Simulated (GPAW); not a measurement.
The system is Se.

```
Se
1.0
     4.36620    0.00000    0.00000
    -2.18310    3.78124    0.00000
     0.00000    0.00000    4.95360
Se
3
Direct
  0.77460 0.77460 0.00000
  0.00000 0.22540 0.66667
  0.22540 0.00000 0.33333
```

| Property | Result |
| --- | --- |
| Program | GPAW 26.7.0 |
| Task | relaxation of cell and atoms |
| Functional | PBEsol |
| Dispersion | D3(BJ) |
| Potentials or basis | PAW data sets generated in the run's folder for this functional |
| Cutoff | 600 eV |
| Basis | pw |
| k mesh | 7 × 7 × 6 |
| Occupations | fermi-dirac, width 0.05 eV |
| Spin | no spin polarisation |

At the start: pressure -1.4 GPa; volume 27.26 Å³/atom.

Q: How do energy, volume and symmetry change on relaxing?

A: Over 10 steps the energy falls by 74.2 meV/atom and the volume is 22.32 Å³/atom (-18.1 %); space group P3_121 (No. 152, to 0.05 Å).

Step by step:
| step | energy change (eV) | largest force (eV/Å) | pressure (GPa) | volume (Å³) |
| --- | --- | --- | --- | --- |
| 1 | 0.0000 | 0.3041 | -1.41 | 81.78 |
| 2 | -0.0069 | 0.2692 | -1.52 | 81.50 |
| 3 | -0.1355 | 0.2146 | -2.22 | 73.09 |
| 4 | -0.1604 | 0.2353 | -0.62 | 68.19 |
| 5 | -0.1646 | 0.2136 | -0.52 | 68.27 |
| 6 | -0.1927 | 0.2926 | 1.68 | 68.17 |
| 7 | -0.1997 | 0.1225 | 1.62 | 67.00 |
| 8 | -0.2047 | 0.0896 | 1.28 | 67.13 |
| 9 | -0.2224 | 0.0131 | -0.08 | 66.88 |
| 10 | -0.2225 | 0.0029 | -0.01 | 66.96 |

Final structure:
```xyz
3
Lattice="3.8778 0.0000 0.0000 -1.9389 3.3583 0.0000 0.0000 0.0000 5.1418" Properties=species:S:1:pos:R:3 pbc="T T T"
Se    1.4307    2.4780    0.0000
Se   -0.5083    0.8803    3.4279
Se    1.0165    0.0000    1.7139
```

Caveat: the real-space grid changes only in steps as the cell moves; the volume moved by over 15 % at a fixed basis, so the end points are rough; the volume moved by -18 % from the deposited cell, more than functionals usually miss.

The PBEsol+D3(BJ) cell relaxation behind this (3 atoms in its input) needed 7.8 min on one thread of Arm Neoverse V2. The host was shared with other jobs.
